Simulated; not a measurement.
## Cu8SiSe6 — ⁶⁵Cu NMR of the central transition

Cell: a COD entry, ions relaxed with PBE at fixed cell.

Space group Pmn2_1 (No. 31); a = 7.2835, b = 7.2185, c = 10.2281 Å.

| site | Wyckoff | site symmetry | x | y | z |
| --- | --- | --- | --- | --- | --- |
| Si | 2a | m.. | 0.0000 | 0.2514 | 0.5082 |
| Cu3 | 4b | 1 | 0.1920 | 0.1583 | 0.1577 |
| Cu7 | 4b | 1 | 0.2147 | 0.1060 | 0.8426 |
| Cu11 | 2a | m.. | 0.0000 | 0.7313 | 0.4643 |
| Cu13 | 4b | 1 | 0.1879 | 0.5152 | 0.2483 |
| Cu17 | 2a | m.. | 0.0000 | 0.5902 | 0.0349 |
| Se19 | 2a | m.. | 0.0000 | 0.5039 | 0.6380 |
| Se21 | 2a | m.. | 0.0000 | 0.7963 | 0.2317 |
| Se23 | 4b | 1 | 0.2382 | 0.7523 | 0.8879 |
| Se27 | 2a | m.. | 0.0000 | 0.9950 | 0.6387 |
| Se29 | 2a | m.. | 0.0000 | 0.2639 | 0.9862 |

One atom of each set is listed.

All values are calculated (DFT, PBE, plane waves and PAW, scalar-relativistic, 420 eV cutoff, Γ-centred 4×4×3 k-points, Fermi–Dirac smearing 0.01 eV), not measured.

⁶⁵Cu has I = 3/2 and Q = -204.0 mb (Pyykkö 2018); at 7.05 T its Larmor frequency is ν₀ = 85.3 MHz. Only the quadrupole interaction is simulated: positions count from each site's isotropic chemical shift, and shift anisotropy, dipolar and J coupling are left out.

**Question.** Give C_Q, η, the quadrupolar product P_Q = |C_Q|(1 + η²/3)^½, the second-order isotropic shift and the breadth of the pattern (static powder) for each Cu site.

**Answer.** 

| site | first shell | C_Q (MHz) | η | P_Q (MHz) | δ_QIS (ppm) | breadth (kHz) |
| --- | --- | --- | --- | --- | --- | --- |
| Cu3 | 3 Se at 2.37–2.51 Å; also 5 Cu at 2.74–3.25 Å, 2 Se at 3.06–3.32 Å | -19.1 | 0.30 | 19.4 | -1292 | 705 |
| Cu7 | 4 Se at 2.43–2.73 Å; also 3 Cu at 2.69–2.98 Å | -8.05 | 0.74 | 8.75 | -263 | 165 |
| Cu11 | 3 Se at 2.42–2.61 Å; also 2 Cu at 2.69 Å | 14.5 | 0.97 | 16.6 | -943 | 604 |
| Cu13 | 3 Se at 2.45–2.54 Å; also 3 Cu at 2.63–2.74 Å | -16.3 | 0.32 | 16.6 | -946 | 523 |
| Cu17 | 4 Se at 2.41–2.58 Å; also 2 Cu at 2.63 Å | 9.32 | 0.47 | 9.65 | -320 | 188 |

δ_QIS = −(ν_Q²/30ν₀²)[I(I+1) − 3/4](1 + η²/3) × 10⁶ ppm with ν_Q = 3|C_Q|/[2I(2I−1)]; it falls as 1/B₀² in ppm, and the breadth as 1/B₀ in kHz.

At Cu3 and Cu13 V_zz stands upright on the plane through its three neighbours (within 12°) in each case.

Semilocal functionals underestimate gradients at Cu(I) with two or three neighbours, in Cu₂O by a fifth to nearly a half. With a gap of 0.4 eV on this mesh, the gradients can still move by some per cent as the k-mesh gets denser.

The relaxation (7 steps) took 26 min of wall time (1.7 h of CPU time) and 5.3 GiB at its peak, on 4 threads of Arm Neoverse N1 (aarch64; 36 cores open to the job, memory cap 8.0 GiB, no GPU), a shared host with a load of 0.9 a core.
